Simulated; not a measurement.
# A series in volume scale on Ca

All results are calculated. Periodic Kohn-Sham DFT of a crystal at fixed atoms, scaled to volume_scale times the given cell; pressure positive in compression, energy less spherical unpolarised free atoms, largest_vzz the field gradient of largest size among the nuclei.

The cell before it is scaled or strained (space group Im-3m, No. 229):
```
Ca
1.0
     -2.2400     2.2400     2.2400
      2.2400    -2.2400     2.2400
      2.2400     2.2400    -2.2400
Ca
1
Direct
  0.00000 0.00000 0.00000
```

Settings of every row: method all-electron LAPW; functional PBE; relativity scalar; k mesh 10x10x10; filling fermi-dirac; smearing width 0.05 eV; basis error target 0.25 meV/atom; nucleus gaussian.

Atom start moment: 0 on all atoms.

Limits: the cell was measured well above room temperature.

| row | volume scale | V (Å³/atom) | energy less free atoms (eV/atom) | pressure (GPa) |
| --- | --- | --- | --- | --- |
| 1 | 0.9405 | 42.283 | -1.9003 | -0.047 |
| 2 | 0.98 | 44.059 | -1.8962 | -0.685 |
| 3 | 1 | 44.958 | ? | ? |
| 4 | 1.02 | 45.857 | -1.8853 | -1.236 |
| 5 | 1.06 | 47.655 | -1.8688 | -1.7 |

Question: what energy less free atoms and pressure should row 3 give?

Worked fit of energy less free atoms. Take u = (V_r/V)^(2/3) − 1 with V_r = 44.958 Å³ an atom, which is twice the finite (Eulerian) strain; such expansions in the strain, on which the Birch-Murnaghan equation of state is built, carry the rest volume and the bulk modulus. The shown rows have u = 0.04174, 0.01356, -0.01311, -0.03809. Least squares give energy less free atoms = −1.89152 − 0.4121 × u + 4.834 × u² eV/atom; a straight line predicts inner rows, each left out in turn, worse (root mean square 0.0049 against 3.6e-05 eV/atom). All shown rows lie on it to the printed digit. The withheld row has u = 0, so the fit gives −1.89152 − 0.4121 × (0) + 4.834 × (0)² = -1.8915 eV/atom.

The calculation gave -1.8915 eV/atom. The fit meets it to the printed digit.

Worked fit of pressure. Take u = (V_r/V)^(2/3) − 1 with V_r = 44.958 Å³ an atom, which is twice the finite (Eulerian) strain; such expansions in the strain, on which the Birch-Murnaghan equation of state is built, carry the rest volume and the bulk modulus. The shown rows have u = 0.04174, 0.01356, -0.01311, -0.03809. Least squares give pressure = −0.9719 + 20.575 × u + 38.08 × u² GPa; a straight line predicts inner rows, each left out in turn, worse (root mean square 0.038 against 0.002 GPa). The rows lie off it by 0.000, 0.001, -0.001, 0.000. The withheld row has u = 0, so the fit gives −0.9719 + 20.575 × (0) + 38.08 × (0)² = -0.972 GPa.

The calculation gave -0.972 GPa. The fit meets it to the printed digit.

Run times: 5 timed runs behind this needed 2.6 to 3.6 s of wall time each (median 2.6 s), on one thread (processor not recorded). The program was a development build.
